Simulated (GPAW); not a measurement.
# GaP (P6_3mc) in GPAW: a series of runs

The runs below take GaP through band structure, with TASK, PBE, r4SCAN.

Program: GPAW 26.7.0. These are calculated values, not measurements. Logs are shortened: lines on timing, memory, paths and dates and some standing lists are left out, and cuts for length are marked. The log counts tension as positive stress, the text compression.

### Step 1. The structure

It takes space group P6_3mc (No. 186, hexagonal). The conventional cell has a = 3.842 Å, b = 3.842 Å, c = 6.333 Å, α = 90.00°, β = 90.00°, γ = 120.00°. Around Ga (site symmetry 3m) lie 4 P at 2.36 to 2.37 Å. P (site symmetry 3m) is surrounded by 4 Ga at 2.36 to 2.37 Å.

Measurements of this composition are mostly on another form, of space group No. 216.

### Step 2. Band structure, TASK, spin-orbit coupling, no magnetisation

run.py

```python
import numpy as np
from ase.dft.bandgap import bandgap
from ase.io import read, write
from ase.units import GPa
from gpaw import GPAW, PW
from gpaw.spinorbit import soc_eigenstates

atoms = read('GaP.cif')

calc = GPAW(mode=PW(600),
            xc='MGGA_X_TASK+LDA_C_PW',
            kpts={'size': (6, 6, 3), 'gamma': True},
            occupations={'name': 'fermi-dirac', 'width': 0.05},
            nbands=18,
            convergence={'density': 1e-05, 'energy': 1e-05},
            maxiter=150,
            txt='gpaw.txt')
atoms.calc = calc
energy = atoms.get_potential_energy()
forces = atoms.get_forces()
stress = atoms.get_stress()
calc.write('gs.gpw')
write('result.traj', atoms)
print(f'Energy: {energy:.6f} eV')
print('Forces (eV/A):')
print(forces.round(4))
print('Stress (GPa):', (stress / GPa).round(3))
print('Fermi level:', round(calc.get_fermi_level(), 4), 'eV')
print(f'Gap: {bandgap(calc)[0]:.4f} eV, direct: {bandgap(calc, direct=True)[0]:.4f} eV')

path = atoms.cell.bandpath('GMKGALHA,LM,KH', npoints=80, eps=1e-4)
bs_calc = calc.fixed_density(kpts=path, symmetry='off', nbands=33,
                             convergence={'bands': 'CBM+6.0', 'eigenstates': 1e-6}, txt='bands.txt')
bs = bs_calc.band_structure()
bs.write('bs.json')
print(f'Gap on the path: {bandgap(bs_calc)[0]:.4f} eV')

soc = soc_eigenstates(bs_calc, theta=90, phi=0, ignore_xc_potential=True)
np.savetxt('soc_bands.dat', soc.eigenvalues(), fmt='%.4f')
mesh = soc_eigenstates('gs.gpw', theta=90, phi=0, ignore_xc_potential=True)
np.savetxt('soc_mesh.dat', mesh.eigenvalues(), fmt='%.4f')
print('Fermi level with spin-orbit coupling:', round(mesh.fermi_level, 4), 'eV')
```

GaP.cif

```cif
data_GaP
_cell_length_a 3.84171888
_cell_length_b 3.84171888
_cell_length_c 6.33293273
_cell_angle_alpha 90.00000000
_cell_angle_beta 90.00000000
_cell_angle_gamma 120.00000000
_space_group_name_H-M_alt 'P6_3mc'
_space_group_name_Hall 'P 6c -2c'
_space_group_IT_number 186
loop_
_space_group_symop_operation_xyz
'x,y,z'
'x-y,x,z+1/2'
'-y,x-y,z'
'-x,-y,z+1/2'
'-x+y,-x,z'
'y,-x+y,z+1/2'
'y,x,z+1/2'
'x,x-y,z'
'x-y,-y,z+1/2'
'-y,-x,z'
'-x,-x+y,z+1/2'
'-x+y,y,z'
loop_
_atom_site_label
_atom_site_type_symbol
_atom_site_symmetry_multiplicity
_atom_site_Wyckoff_symbol
_atom_site_fract_x
_atom_site_fract_y
_atom_site_fract_z
_atom_site_occupancy
Ga1 Ga 2 b 0.3333333333 0.6666666667 0.0000544900 1
P1 P 2 b 0.3333333333 0.6666666667 0.3739455100 1
```

Potentials or basis: GPAW PAW data sets (gpaw-data 1.2.1), pw.

The run is started by

```console
$ OMP_NUM_THREADS=1 python run.py
```

gpaw.txt:

```text
__  _  _
 | _ |_)|_||  |
 |__||  | ||/\| - 26.7.0

Input parameters:
  mode=PW(ecut=600.0),
  convergence={'density': 1e-05, 'energy': 1e-05},
  kpts=MonkhorstPack(size=(6, 6, 3), gamma=True),
  maxiter=150,
  nbands=18,
  occupations=Occupations(name='fermi-dirac', width=0.05),
  xc=XC(name='MGGA_X_TASK+LDA_C_PW')

Diagonalizing LCAO Hamiltonian
Converting LCAO to pw mode

            P

            Ga
        P

        Ga

Atoms  # Å, Bohr magnetons
|   | symbol |         x |        y |        z |    initial magnetic moments |
|---|--------|-----------|----------|----------|-----------------------------|
| 0 |     Ga | -0.000000 | 2.218017 | 0.000345 | ( 0.0000,  0.0000,  0.0000) |
| 1 |     Ga |  1.920859 | 1.109009 | 3.166811 | ( 0.0000,  0.0000,  0.0000) |
| 2 |      P | -0.000000 | 2.218017 | 2.368172 | ( 0.0000,  0.0000,  0.0000) |
| 3 |      P |  1.920859 | 1.109009 | 5.534638 | ( 0.0000,  0.0000,  0.0000) |

Unit cell  # Å
| periodic |         x |        y |        z |  lengths |     angles |
|----------|-----------|----------|----------|----------|------------|
|      yes |  3.841719 | 0.000000 | 0.000000 | 3.841719 |  90.000000 |
|      yes | -1.920859 | 3.327026 | 0.000000 | 3.841719 |  90.000000 |
|      yes |  0.000000 | 0.000000 | 6.332933 | 6.332933 | 120.000000 |

Number of symmetries: 6
Symmetry operations  # r_c * U_cc + t_c -> r_c
|   | kind |            matrix            |
|---|------|------------------------------|
| 0 |  σ   |  1, 1, 0,  0,-1, 0,  0, 0, 1 |
| 1 |  E   |  1, 0, 0,  0, 1, 0,  0, 0, 1 |
| 2 |  C3  |  0, 1, 0, -1,-1, 0,  0, 0, 1 |
| 3 |  σ   |  0,-1, 0, -1, 0, 0,  0, 0, 1 |
| 4 |  σ   | -1, 0, 0,  1, 1, 0,  0, 0, 1 |
| 5 |  C3  | -1,-1, 0,  1, 0, 0,  0, 0, 1 |

BZ-sampling:
  Number of BZ points: 108
  Number of IBZ points: 17

  Monkhorst-Pack size: [6, 6, 3]
  Monkhorst-Pack shift: [0.08333333333333333, 0.08333333333333333, 0.0]

K-points  # in reciprocal-cell coordinates
|     |                                coordinates |     weight |
|-----|--------------------------------------------|------------|
|   0 | (  0.00000000,   0.00000000,   0.00000000) | 0.00925926 |
|   1 | (  0.00000000,   0.00000000,   0.33333333) | 0.01851852 |
|   2 | (  0.16666667,   0.00000000,  -0.33333333) | 0.05555556 |
|   3 | (  0.16666667,   0.00000000,   0.00000000) | 0.05555556 |
|   4 | (  0.16666667,   0.00000000,   0.33333333) | 0.05555556 |
|   5 | (  0.33333333,  -0.16666667,   0.00000000) | 0.05555556 |
|   6 | (  0.33333333,  -0.16666667,   0.33333333) | 0.11111111 |
|   7 | (  0.33333333,   0.00000000,  -0.33333333) | 0.05555556 |
|   8 | (  0.33333333,   0.00000000,   0.00000000) | 0.05555556 |
|   9 | (  0.33333333,   0.00000000,   0.33333333) | 0.05555556 |
| ... |                                            |            |
|  16 | (  0.50000000,   0.50000000,   0.33333333) | 0.05555556 |

Plane wave coefficients: 2743
Cutoff: 600.0 eV

Spin-components: 1 (collinear spins)
Bands:           18
Projectors:      20
Spin-degeneracy: 2
Datatype:        complex128

Parallelization:
  kpt:    1
  domain: 1
  band:   1

Density:
  Valence electrons: 16.0
  Components: 1
  Grid points: [24 24 36]
  Charge: 0.0  # |e|

Potential:
  Grid points: [24 24 36]

species:
  Ga:
    name:    Gallium
    Z:       31.0
    valence: 3
    core:    28
    charge:  0.0  # [|e|]
    compensation charges:
      type: gauss
      rc: 0.37  # [Å]
      lmax: 2
    cutoffs:
      filter: 2.06  # [Å]
      core: 4.17  # [Å]
    projectors
    | kind |    occ | energy [eV] | rcut [Å] |
    |------|--------|-------------|----------|
    |   4s |  2.000 |      -8.945 |    1.164 |
    |   4p |  1.000 |      -2.580 |    1.164 |
    |    s |        |      18.266 |    1.164 |
    |    p |        |      24.631 |    1.164 |
    |    d |        |       0.000 |    1.164 |

    Using partial waves for Ga as LCAO basis

  P:
    name:    Phosphorus
    Z:       15.0
    valence: 5
    core:    10
    charge:  0.0  # [|e|]
    compensation charges:
      type: gauss
      rc: 0.30  # [Å]
      lmax: 2
    cutoffs:
      filter: 1.69  # [Å]
      core: 1.81  # [Å]
    projectors
    | kind |    occ | energy [eV] | rcut [Å] |
    |------|--------|-------------|----------|
    |   3s |  2.000 |     -13.968 |    0.953 |
    |   3p |  3.000 |      -5.506 |    0.953 |
    |    s |        |      13.244 |    0.953 |
    |    p |        |      21.705 |    0.953 |
    |    d |        |       0.000 |    0.953 |

    Using partial waves for P as LCAO basis

Reference energy: -124375.170375  # eV

eigensolver:
  PPCG
  Converge bands: occupied
  niter=2

density mixing:
  MSR1-Mixer
  Pratt-step length: 0.05
  Maximum mixing coefficient: 0.75
  Old densities: 10
  SVD Regularization: 0.005
  Good broyden scale: 1.0
  Trust region scale: 1.0
  Backstep threshold: 4.0
  History deletion threshold: 6.0
  Fourier metric: weight=20.0, sigma=0.015

occupation numbers:
  Fermi-Dirac:
    width: 0.0500  # eV

poisson solver:
  ecut: 4800.0  # eV

xc functional:
  name: MGGA_X_TASK+LDA_C_PW with 2 nearest neighbor stencil

convergence criteria:
- Maximum integral of absolute [dens]ity change: 1e-05 electrons / valence electron
- Maximum [total energy] change in last 3 cyles: 1e-05 eV / valence electron
- Maximum integral of absolute [eigenst]ate change: 4e-08 eV^2 / valence electron
maximum number of iterations: 150

SCF iterations
|iter     | |      energy | eigst |  dens |
|---------|-|-------------|-------|-------|
|iter:   1| |   -1.590957 | -0.18 |       |
|iter:   2| |    7.171003 | -0.95 | -0.90 |
|iter:   3| |-43981.624506 | +3.82 | -0.87 |
|iter:   4| |   17.134160 | +2.01 | +1.39 |
|iter:   5| |    6.699422 | +0.56 | -0.63 |
|iter:   6| |    6.571806 | -1.44 | -1.38 |
|iter:   7| |    6.573283 | -3.04 | -1.89 |
|iter:   8| |    6.572085 | -3.96 | -2.35 |
|iter:   9| |    6.572007 | -4.98 | -2.67 |
|iter:  10| |    6.571997c| -6.21 | -3.11 |
|iter:  11| |    6.571994c| -7.05 | -3.54 |
|iter:  12| |    6.571993c| -7.50c| -3.77 |
|iter:  13| |    6.571993c| -7.76c| -4.02 |
|iter:  14| |    6.571993c| -7.46c| -4.44 |
|iter:  15| |    6.571993c| -7.60c| -4.82 |
|iter:  16| |    6.571993c| -8.73c| -5.81c|

Converged in 16 steps
Energy contributions relative to reference atoms: (reference = -124375.170375)

Energy contributions:
  Kinetic:          30.347096
  Coulomb:         -24.223576
  Zero:             -0.082251
  External:          0.000000
  Xc:                0.530725
  Entropy:          -0.000000
  Spinorbit:         0.000000
  ----------------------------
  Free energy:       6.571993
  Extrapolated:      6.571993

dipole moment: (-0.000027, -0.000046, -12.715351)  # |e|*Ang

Fermi level: 5.889
Eigenvalues  # (at kpt = [0.000, 0.000, 0.000])
| band index |      eig [eV] | occ [0-2] |
|------------|---------------|-----------|
|          0 |        -8.946 |     2.000 |
|          1 |        -6.786 |     2.000 |
|          2 |        -2.433 |     2.000 |
|          3 |         3.458 |     2.000 |
|          4 |         3.458 |     2.000 |
|          5 |         4.644 |     2.000 |
|          6 |         4.833 |     2.000 |
|          7 |         4.833 |     2.000 |
|          8 |         7.156 |     0.000 |
|          9 |         8.070 |     0.000 |
|         10 |         9.160 |     0.000 |
|         11 |         9.160 |     0.000 |
|         12 |         9.609 |     0.000 |
|         13 |        11.195 |     0.000 |
|         14 |        11.195 |     0.000 |
|         15 |        13.814 |     0.000 |
|        ... |               |           |
|         17 |        15.675 |     0.000 |

Gap: 2.324 eV
Transition (v -> c):
  (s=0, k=0, n=7, [0.00, 0.00, 0.00]) -> (s=0, k=0, n=8, [0.00, 0.00, 0.00])
No difference between direct/indirect transitions

Forces  # eV/Ang
|        x |       y |        z |
|----------|---------|----------|
|  0.00000 | 0.00000 |  0.01862 |  # Ga   0
| -0.00000 | 0.00000 |  0.01862 |  # Ga   1
|  0.00000 | 0.00000 | -0.01859 |  # P    2
| -0.00000 | 0.00000 | -0.01859 |  # P    3

Stress tensor  # eV/Ang^3
|         x |         y |         z |
|-----------|-----------|-----------|
| -0.035572 |  0.000000 |  0.000000 |
|  0.000000 | -0.035572 | -0.000000 |
|  0.000000 | -0.000000 | -0.035000 |

# Writing to gs.gpw (mode='')
```

Run time: 2.6 min. Hardware: 1 thread of Intel Xeon Platinum 8488C (Sapphire Rapids), shared host; peak memory 0.46 GiB.

What came out:

```
Free energy             : 6.5720 eV
Pressure                : 5.7 GPa
Largest force           : 0.019 eV/Å
Band gap on the k mesh  : 2.30 eV, direct
Band gap along the path : 2.30 eV, direct
```

Forces in eV/Å, atoms in the order of the input:
```
Ga   0.000  0.000  0.019
Ga   0.000  0.000  0.019
P    0.000  0.000 -0.019
P    0.000  0.000 -0.019
```

Stress tensor (GPa, compression positive):
```
5.70 0.00 0.00
0.00 5.70 0.00
0.00 0.00 5.61
```

Levels at the corners of the path, in eV from the valence-band top:
```tsv
point	band 13	band 14	band 15	band 16	band 17	band 18	band 19	band 20
Γ	-0.04	-0.04	0.00	0.00	2.30	2.30	3.21	3.21
M	-2.65	-2.65	-1.36	-1.36	2.31	2.31	3.84	3.84
K	-3.41	-3.41	-3.16	-3.16	3.06	3.06	5.86	5.90
Γ	-0.04	-0.04	0.00	0.00	2.30	2.30	3.21	3.21
A	-0.77	-0.77	-0.77	-0.77	3.11	3.11	3.11	3.11
L	-2.35	-2.35	-2.35	-2.35	2.56	2.56	2.56	2.56
H	-1.97	-1.97	-1.96	-1.96	3.31	3.31	3.33	3.33
A	-0.77	-0.77	-0.77	-0.77	3.11	3.11	3.11	3.11
L	-2.35	-2.35	-2.35	-2.35	2.56	2.56	2.56	2.56
M	-2.65	-2.65	-1.36	-1.36	2.31	2.31	3.84	3.84
K	-3.41	-3.41	-3.16	-3.16	3.06	3.06	5.86	5.90
H	-1.97	-1.97	-1.96	-1.96	3.31	3.31	3.33	3.33
```

Caveat: spin-orbit coupling was added after a scalar SCF, so levels and gaps hold it while energy, forces, pressure and moments don't; this program's spin-orbit splittings come out too wide for heavy elements; the PAW data sets were made with another functional, which shifts forces and pressure a little.

(Part 1 of 2 ends here.)
